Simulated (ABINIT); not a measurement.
# TePb (Fm-3m) in ABINIT: settings compared

One crystal, TePb, is run at these levels: WC, revPBE; tasks: band structure, equation of state.

All numbers are computed with ABINIT 10.8.3 (patched build); they aren't measurements. Logs are shortened: lines on timing, memory, paths and dates and some standing lists are left out, and cuts for length are marked. The log counts tension as positive stress, the text compression.

**Measured values to compare with.**

A printed reference work, monograph reports, for a bulk crystal of TePb at 4.2 K: band gap 0.19 eV (direct).

The runs below are set against these values where they give the same quantity.

### Step 1. Starting point

The structure is cubic, space group Fm-3m (No. 225). The conventional cell has a = 6.462 Å, b = 6.462 Å, c = 6.462 Å, α = 90.00°, β = 90.00°, γ = 90.00°. Pb (site symmetry m-3m) has 6 Te at 3.23 Å as nearest neighbours. Te (site symmetry m-3m) is surrounded by 6 Pb at 3.23 Å.

### Step 2. Band structure, WC

run.abi

```
ndtset 2

pp_dirpath "./"
pseudos "Pb.GGA_PBE-JTH_sp.xml, Te.GGA_PBE-JTH.xml"

acell 8.6347709725 8.6347709725 8.6347709725
rprim
     0.0000000000     0.7071067812     0.7071067812
     0.7071067812     0.0000000000     0.7071067812
     0.7071067812     0.7071067812     0.0000000000
ntypat 2
znucl 82 52
natom 2
typat 1 2
xcart
     0.0000000000     0.0000000000     0.0000000000
     3.2310000000     3.2310000000     3.2310000000 Angstrom

ecut 408.170794 eV
pawecutdg 30.0

ixc 23

occopt 3
tsmear 0.00183747

nstep 100

iomode 3
prtwf 0
prteig 0
prtebands 0
enunit 2
prtden1 1

kptopt1 1
ngkpt1 7 7 7
nshiftk1 1
shiftk1 0.0 0.0 0.0
nband1 9
tolvrs1 1.0e-9

iscf2 -2
getden2 1
nband2 13
nbdbuf2 2
tolwfr2 1.0e-12
kptopt2 -9
ndivsm2 6
prteig2 1
prtvol2 -3
kptbounds2
     0.0000000000     0.0000000000     0.0000000000
     0.5000000000     0.0000000000     0.5000000000
     0.5000000000     0.2500000000     0.7500000000
     0.3750000000     0.3750000000     0.7500000000
     0.0000000000     0.0000000000     0.0000000000
     0.5000000000     0.5000000000     0.5000000000
     0.6250000000     0.2500000000     0.6250000000
     0.5000000000     0.2500000000     0.7500000000
     0.5000000000     0.5000000000     0.5000000000
     0.3750000000     0.3750000000     0.7500000000
```

Potentials or basis: JTH PAW PBE v2.0 sp.

Started as:

```sh
$ abinit run.abi > log 2>&1
```

run.abo:

```text
.Version 10.8.3 of ABINIT
 DATASET    1 : space group Fm -3 m (#225); Bravais cF (face-center cubic)
================================================================================
 Values of the parameters that define the memory need for DATASET  1.
     intxc =       0    ionmov =       0      iscf =      17    lmnmax =      13
     lnmax =       5     mgfft =      32  mpssoang =       3    mqgrid =    3001
     natom =       2  nloc_mem =       2    nspden =       1   nspinor =       1
    nsppol =       1      nsym =      48    n1xccc =       1    ntypat =       2
    occopt =       3   xclevel =       2
       mpw =        1279          nfft =       32768          nkpt =          20
 PAW method is used; the additional fine FFT grid is defined by:
   mgfftf=        45    nfftf =     91125
================================================================================
================================================================================

 DATASET    2 : space group Fm -3 m (#225); Bravais cF (face-center cubic)
================================================================================
 Values of the parameters that define the memory need for DATASET  2.
     intxc =       0    ionmov =       0      iscf =      -2    lmnmax =      13
     lnmax =       5     mgfft =      32  mpssoang =       3    mqgrid =    3001
     natom =       2  nloc_mem =       2    nspden =       1   nspinor =       1
    nsppol =       1      nsym =      48    n1xccc =       1    ntypat =       2
    occopt =       3   xclevel =       2
       mpw =        1295          nfft =       32768          nkpt =         103
 PAW method is used; the additional fine FFT grid is defined by:
   mgfftf=        45    nfftf =     91125
================================================================================
================================================================================

--------------------------------------------------------------------------------
------------- Echo of variables that govern the present computation ------------
--------------------------------------------------------------------------------
 -outvars: echo values of preprocessed input variables --------
            acell      8.6347709725E+00  8.6347709725E+00  8.6347709725E+00 Bohr
              amu      2.07200000E+02  1.27600000E+02
             ecut      1.50000000E+01 Hartree
           enunit           2
           getden1          0
           getden2          1
             iscf1         17
             iscf2         -2
              ixc          23
           jdtset        1    2
           kptopt1          1
           kptopt2         -9
         kptrlatt        7    0    0      0    7    0      0    0    7
          kptrlen1     6.04433968E+01
          kptrlen2     3.00000000E+01
            natom           2
            nband1          9
            nband2         13
           nbdbuf1          0
           nbdbuf2          2
           ndtset           2
           ndivsm1          0
           ndivsm2          6
            ngfft          32      32      32
          ngfftdg          45      45      45
             nkpt1         20
             nkpt2        103
            nstep         100
             nsym          48
           ntypat           2
           occopt           3
        pawecutdg      3.00000000E+01 Hartree
         pawxcdev           0
        prtebands           0
           prteig1          0
           prteig2          1
           prtvol1          0
           prtvol2         -3
            prtwf           0
            rprim      0.0000000000E+00  7.0710678120E-01  7.0710678120E-01
                       7.0710678120E-01  0.0000000000E+00  7.0710678120E-01
                       7.0710678120E-01  7.0710678120E-01  0.0000000000E+00
           shiftk1     0.00000000E+00  0.00000000E+00  0.00000000E+00
           shiftk2     5.00000000E-01  5.00000000E-01  5.00000000E-01
          spgroup         225
           tolvrs1     1.00000000E-09
           tolvrs2     0.00000000E+00
           tolwfr1     0.00000000E+00
           tolwfr2     1.00000000E-12
           tsmear      1.83747000E-03 Hartree
            typat      1  2
           useylm           1
[... 873 lines left out ...]

--- !ResultsGS
iteration_state: {dtset: 2, }
comment   : Summary of ground state results
lattice_vectors:
- [  0.0000000,   6.1057051,   6.1057051, ]
- [  6.1057051,   0.0000000,   6.1057051, ]
- [  6.1057051,   6.1057051,   0.0000000, ]
lattice_lengths: [   8.63477,    8.63477,    8.63477, ]
lattice_angles: [ 60.000,  60.000,  60.000, ] # degrees, (23, 13, 12)
lattice_volume:   4.5523691E+02
convergence: {deltae:  0.000E+00, res2:  0.000E+00, residm:  9.972E-13, diffor:  0.000E+00, }
etotal    :  -1.20896912E+01
entropy   :   0.00000000E+00
fermie    :  -1.41361556E-01
cartesian_stress_tensor: null
pressure_GPa: null
xred      :
- [  0.0000E+00,   0.0000E+00,   0.0000E+00, Pb]
- [  5.0000E-01,   5.0000E-01,   5.0000E-01, Te]
cartesian_forces: null
force_length_stats: {min: null, max: null, mean: null, }
...

 Integrated electronic density in atomic spheres:
 ------------------------------------------------
 Atom  Sphere_radius  Integrated_density
    1        2.91365          2.56163872
    2        2.31107          3.11748289

================================================================================

 ----iterations are completed or convergence reached----

 Mean square residual over all n,k,spin=   58.678E-14; max=  99.716E-14
 reduced coordinates (array xred) for    2 atoms
       0.000000000000      0.000000000000      0.000000000000
       0.500000000000      0.500000000000      0.500000000000

 cartesian coordinates (angstrom) at end:
    1      0.00000000000000     0.00000000000000     0.00000000000000
    2      3.23099999785981     3.23099999785981     3.23099999785981
 length scales=  8.634770972500  8.634770972500  8.634770972500 bohr
              =  4.569324016914  4.569324016914  4.569324016914 angstroms
 Eigenvalues (hartree) for nkpt= 103  k points:
 kpt#   1, nband= 13, wtk=  1.00000, kpt=  0.0000  0.0000  0.0000 (reduced coord)
  -0.59767   -0.36212   -0.20268   -0.20268   -0.20268   -0.00270   -0.00270   -0.00270
   0.05419    0.05419    0.05419    0.11879    0.12197
 kpt#   2, nband= 13, wtk=  1.00000, kpt=  0.0294  0.0000  0.0294 (reduced coord)
  -0.59731   -0.36337   -0.20330   -0.20330   -0.20061   -0.00954   -0.00282   -0.00282
   0.05174    0.05606    0.05606    0.12020    0.12226
 kpt#   3, nband= 13, wtk=  1.00000, kpt=  0.0588  0.0000  0.0588 (reduced coord)
  -0.59621   -0.36690   -0.20509   -0.20509   -0.19471   -0.02638   -0.00299   -0.00299
   0.04546    0.06144    0.06144    0.12161    0.12311
 kpt#   4, nband= 13, wtk=  1.00000, kpt=  0.0882  0.0000  0.0882 (reduced coord)
  -0.59439   -0.37217   -0.20794   -0.20794   -0.18592   -0.04746   -0.00284   -0.00284
   0.03721    0.06978    0.06978    0.12363    0.12453
 kpt#   5, nband= 13, wtk=  1.00000, kpt=  0.1176  0.0000  0.1176 (reduced coord)
  -0.59188   -0.37853   -0.21167   -0.21167   -0.17590   -0.06865   -0.00203   -0.00203
   0.02827    0.08050    0.08050    0.12642    0.12651
 kpt#   6, nband= 13, wtk=  1.00000, kpt=  0.1471  0.0000  0.1471 (reduced coord)
  -0.58869   -0.38540   -0.21606   -0.21606   -0.16794   -0.08578   -0.00036   -0.00036
[... 277 lines left out ...]
 kpt#  99, nband= 13, wtk=  1.00000, kpt=  0.4250  0.4250  0.6500 (reduced coord)
  -0.53865   -0.46121   -0.27223   -0.21940   -0.20812   -0.06445   -0.05916    0.00855
   0.07727    0.13822    0.15987    0.21394    0.22128
 kpt# 100, nband= 13, wtk=  1.00000, kpt=  0.4125  0.4125  0.6750 (reduced coord)
  -0.53709   -0.45812   -0.28508   -0.22546   -0.21543   -0.05191   -0.04741    0.02847
   0.06394    0.14043    0.15989    0.20924    0.21928
 kpt# 101, nband= 13, wtk=  1.00000, kpt=  0.4000  0.4000  0.7000 (reduced coord)
  -0.53577   -0.45496   -0.29546   -0.23088   -0.22191   -0.04058   -0.03611    0.04471
   0.05176    0.14588    0.16173    0.20465    0.21681
 kpt# 102, nband= 13, wtk=  1.00000, kpt=  0.3875  0.3875  0.7250 (reduced coord)
  -0.53490   -0.45184   -0.30298   -0.23557   -0.22755   -0.03104   -0.02560    0.04077
   0.05674    0.15345    0.16547    0.20154    0.21377
 kpt# 103, nband= 13, wtk=  1.00000, kpt=  0.3750  0.3750  0.7500 (reduced coord)
  -0.53471   -0.44881   -0.30736   -0.23947   -0.23234   -0.02383   -0.01613    0.03174
   0.06382    0.16097    0.17103    0.20154    0.21006
 Eigenvalues (   eV  ) for nkpt= 103  k points:
 kpt#   1, nband= 13, wtk=  1.00000, kpt=  0.0000  0.0000  0.0000 (reduced coord)
 -16.26353   -9.85376   -5.51533   -5.51533   -5.51533   -0.07360   -0.07360   -0.07360
   1.47460    1.47460    1.47460    3.23244    3.31892
 kpt#   2, nband= 13, wtk=  1.00000, kpt=  0.0294  0.0000  0.0294 (reduced coord)
 -16.25354   -9.88782   -5.53199   -5.53199   -5.45891   -0.25964   -0.07674   -0.07674
   1.40794    1.52551    1.52551    3.27093    3.32674
 kpt#   3, nband= 13, wtk=  1.00000, kpt=  0.0588  0.0000  0.0588 (reduced coord)
 -16.22367   -9.98398   -5.58078   -5.58078   -5.29844   -0.71790   -0.08138   -0.08138
   1.23711    1.67185    1.67185    3.30920    3.35007
 kpt#   4, nband= 13, wtk=  1.00000, kpt=  0.0882  0.0000  0.0882 (reduced coord)
 -16.17424  -10.12734   -5.65840   -5.65840   -5.05926   -1.29135   -0.07727   -0.07727
   1.01257    1.89885    1.89885    3.36413    3.38877
 kpt#   5, nband= 13, wtk=  1.00000, kpt=  0.1176  0.0000  0.1176 (reduced coord)
 -16.10580  -10.30036   -5.75988   -5.75988   -4.78660   -1.86800   -0.05517   -0.05517
   0.76915    2.19057    2.19057    3.44010    3.44250
 kpt#   6, nband= 13, wtk=  1.00000, kpt=  0.1471  0.0000  0.1471 (reduced coord)
 -16.01919  -10.48740   -5.87936   -5.87936   -4.56996   -2.33427   -0.00979   -0.00979
[... 278 lines left out ...]
 -14.65735  -12.55019   -7.40773   -5.97029   -5.66321   -1.75387   -1.60995    0.23263
   2.10253    3.76128    4.35017    5.82163    6.02132
 kpt# 100, nband= 13, wtk=  1.00000, kpt=  0.4125  0.4125  0.6750 (reduced coord)
 -14.61505  -12.46610   -7.75738   -6.13504   -5.86227   -1.41244   -1.28997    0.77478
   1.73992    3.82128    4.35082    5.69375    5.96696
 kpt# 101, nband= 13, wtk=  1.00000, kpt=  0.4000  0.4000  0.7000 (reduced coord)
 -14.57907  -12.38002   -8.03982   -6.28252   -6.03861   -1.10411   -0.98248    1.21654
   1.40847    3.96971    4.40078    5.56870    5.89969
 kpt# 102, nband= 13, wtk=  1.00000, kpt=  0.3875  0.3875  0.7250 (reduced coord)
 -14.55536  -12.29511   -8.24460   -6.41018   -6.19204   -0.84457   -0.69651    1.10934
   1.54401    4.17554    4.50256    5.48417    5.81711
 kpt# 103, nband= 13, wtk=  1.00000, kpt=  0.3750  0.3750  0.7500 (reduced coord)
 -14.55024  -12.21277   -8.36381   -6.51642   -6.32243   -0.64833   -0.43890    0.86358
   1.73670    4.38028    4.65402    5.48416    5.71613

== END DATASET(S) ==============================================================
================================================================================

 -outvars: echo values of variables after computation  --------
            acell      8.6347709725E+00  8.6347709725E+00  8.6347709725E+00 Bohr
           etotal1    -1.2089691206E+01
            fcart1    -0.0000000000E+00 -0.0000000000E+00 -0.0000000000E+00
                      -0.0000000000E+00 -0.0000000000E+00 -0.0000000000E+00
            rprim      0.0000000000E+00  7.0710678120E-01  7.0710678120E-01
                       7.0710678120E-01  0.0000000000E+00  7.0710678120E-01
                       7.0710678120E-01  7.0710678120E-01  0.0000000000E+00
           strten1     8.5290068854E-06  8.5290068855E-06  8.5290068855E-06
                       0.0000000000E+00  0.0000000000E+00  0.0000000000E+00
           xangst      0.0000000000E+00  0.0000000000E+00  0.0000000000E+00
                       3.2309999979E+00  3.2309999979E+00  3.2309999979E+00
             xred      0.0000000000E+00  0.0000000000E+00  0.0000000000E+00
                       5.0000000000E-01  5.0000000000E-01  5.0000000000E-01
 Calculation completed.
```

It took 40 s on 1 thread of Arm Neoverse V1, shared host; peak memory 0.13 GiB.

Results:

| Item | Value |
| --- | --- |
| Free energy | -328.9773 eV |
| Pressure | -0.3 GPa |
| Band gap along the path | 0.66 eV, direct |
| Valence electrons inside the program's atomic spheres | Pb 2.56; Te 3.12 |

Levels at the corners of the path, in eV from the Fermi level:
```csv
point,band 3,band 4,band 5,band 6,band 7,band 8
Γ,-1.67,-1.67,-1.67,3.77,3.77,3.77
X,-4.90,-3.16,-3.16,2.82,5.15,5.15
W,-4.18,-4.18,-0.71,1.26,4.86,4.86
K,-4.52,-2.67,-2.48,3.20,3.41,4.71
Γ,-1.67,-1.67,-1.67,3.77,3.77,3.77
L,-1.26,-1.26,-0.37,0.29,0.86,0.86
U,-4.52,-2.67,-2.48,3.20,3.41,4.71
W,-4.18,-4.18,-0.71,1.26,4.86,4.86
L,-1.26,-1.26,-0.37,0.29,0.86,0.86
K,-4.52,-2.67,-2.48,3.20,3.41,4.71
```

Caveat: this odd mesh misses L, where the gap lies, so gap, dielectric constants and Born charges aren't listed; the PAW data sets were made with another functional, which shifts forces and pressure a little; spin-orbit coupling is left out, which moves the levels of the heavy elements; this set keeps more shells in the core, which shifts pressures and gaps.

### Step 3. Equation of state, revPBE

run.abi

```
ndtset 7
getwfk -1
scalecart1 3*0.9795861087
scalecart2 3*0.9864848297
scalecart3 3*0.9932883884
scalecart4 3*1.0000000000
scalecart5 3*1.0066227096
scalecart6 3*1.0131594038
scalecart7 3*1.0196128224

pp_dirpath "./"
pseudos "Pb.GGA_PBE-JTH.xml, Te.GGA_PBE-JTH.xml"

acell 3*1.0 Angstrom
rprim
     0.0000000000     3.2310000000     3.2310000000
     3.2310000000     0.0000000000     3.2310000000
     3.2310000000     3.2310000000     0.0000000000
ntypat 2
znucl 82 52
natom 2
typat 1 2
xred
     0.0000000000     0.0000000000     0.0000000000
     0.5000000000     0.5000000000     0.5000000000

ecut 17.0
pawecutdg 34.0

kptopt 1
ngkpt 7 7 7
nshiftk 1
shiftk 0.0 0.0 0.0

ixc 14

nband 14
occopt 3
tsmear 0.05 eV

nstep 100
tolvrs 1.0e-9

iomode 3
prtwf 1
prtden 0
prteig 0
prtebands 0
```

Potentials or basis: JTH PAW PBE v2.0.

Started as:

```sh
$ abinit run.abi > log 2>&1
```

It took 80 s on 1 thread of Arm Neoverse V2, shared host; peak memory 0.15 GiB.

The run converged. Its results:

| Quantity | Value |
| --- | --- |
| Equilibrium volume | 36.34 Å³/atom (rough: see the caveat) |
| Bulk modulus | 37 GPa (rough) |

Energy against volume, from the lowest point:
| volume (Å³/atom) | energy (meV/atom) |
| --- | --- |
| 31.706 | 84.55 |
| 32.380 | 59.21 |
| 33.055 | 39.15 |
| 33.730 | 23.49 |
| 34.404 | 11.93 |
| 35.079 | 4.19 |
| 35.753 | 0.00 |

Caveat: the cutoff is too short for stress, so the log's stress isn't used; pressures at fixed basis lie under the slope of the energies; this odd mesh misses L, where the gap lies, so gap, dielectric constants and Born charges aren't listed; the minimum lies near or beyond the end of the volumes run; the PAW data sets were made with another functional, which shifts forces and pressure a little.

### Step 4. How close it comes

Step 2. Against the measured gap of TePb, 0.19 eV (direct; 4.2 K; a printed reference work, monograph), the calculated 0.66 eV is off by +0.47 eV. Spin-orbit coupling on Pb, Te is left out. The value is that of WC, without temperature or zero-point motion.
